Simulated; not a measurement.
**V: the effect of functional**

V:

```
V
1.0
     2.55113    0.00000    0.00000
    -1.27557    2.20934    0.00000
     0.00000    0.00000    4.62691
V
2
Direct
  0.33333 0.66667 0.25000
  0.66667 0.33333 0.75000
```

This isn't the form of V at room conditions, which is bcc.

The cell isn't the ideal one: volume scaled by 0.94.

Alike in all runs:

```yaml
Program: an electronic-structure code
Task: single point
Potentials_or_basis: all-electron LAPW, scalar-relativistic
Cutoff: 274 eV (chosen from the basis error)
Basis_error_allowed: 0.001 eV/atom
k_mesh: 12 × 12 × 6
Occupations: fermi-dirac, width 0.05 eV
Spin: collinear spin, ferromagnetic start
Starting_moments: "[2.0, 2.0] μB"
```

```tsv
functional	pressure (GPa)
LDA	?
PBEsol	3.9
r2SCAN	8.6
```

Problem. What does the run with functional LDA give?

Solution. Pressure -2.4 GPa.

Caveats: the starting moments weren't kept.

Cost: 3 timed runs behind this (inputs of 2 atoms) took 15 to 34 s of wall time each, on 2 threads of Arm Neoverse V1 or Arm Neoverse V2. The hosts were shared with other jobs. The program was a development build.
